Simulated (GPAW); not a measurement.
The system is MoWSe4.

```
W Mo Se
1.0
     3.32763    0.00000    0.00000
    -1.66381    2.88181    0.00000
     0.00000    0.00000   14.32333
W Mo Se
1 1 4
Direct
  0.33333 0.66667 0.00000
  0.00000 0.00000 0.50000
  0.00000 0.00000 0.88257
  0.33333 0.66667 0.61682
  0.33333 0.66667 0.38318
  0.00000 0.00000 0.11743
```

The cell comes from a database or a generator and needn't be the stable form of this composition.

| Item | Value |
| --- | --- |
| Program | GPAW 26.7.0 |
| Task | single point |
| Functional | PBEsol |
| Potentials or basis | PAW data sets generated in the run's folder for this functional |
| Cutoff | 600 eV |
| Basis | pw |
| k mesh | 9 × 9 × 2 |
| Occupations | fermi-dirac, width 0.05 eV |
| Spin | no spin polarisation |

On this cell: pressure -4.7 GPa; largest force 0.473 eV/Å; band gap on the k mesh 1.21 eV, direct.

The same run follows on a disturbed copy (atoms moved at random, drawn with an rms of 0.05 Å):

```xyz
6
Lattice="3.3276 0.0000 0.0000 -1.6638 2.8818 0.0000 0.0000 0.0000 14.3233" Properties=species:S:1:pos:R:3 pbc="T T T"
W     0.0029    1.9282   -0.0058
Mo   -0.0344   -0.0421    7.1349
Se    0.0246    0.0126   12.5958
Se    0.0247    1.9340    8.8155
Se    0.0020    1.9104    5.5044
Se    0.0076   -0.0201    1.6885
```

Q: What changes?

A: The energy moves by +12.6 meV/atom; pressure -4.9 GPa; largest force 1.246 eV/Å; band gap on the k mesh 1.11 eV, direct.

Forces in eV/Å, atoms in the order of the input:
```
W    0.205 -0.180 -0.348
Mo   0.814  0.718  0.611
Se  -0.161 -0.030  1.045
Se  -0.483 -0.429 -0.436
Se  -0.331 -0.288 -0.173
Se  -0.045  0.209 -0.699
```

Stress tensor (GPa, compression positive):
```
-4.60  0.25 -0.08
 0.25 -5.34  0.18
-0.08  0.18 -4.69
```

Caveats: spin-orbit coupling is left out, which moves the levels of the heavy elements; an odd mesh through Γ misses points on the zone boundary, where band edges often lie; this functional lacks dispersion, which binds the layers, so the pressure and a relaxed spacing across them are unreliable (some runs).

Timing: of two timed runs behind this (PBEsol single point; inputs of 6 atoms), the shorter needed 1.8 min of wall time and the longer 6.3 min, on one thread of Arm Neoverse V1. The hosts were shared, so the times are rough.
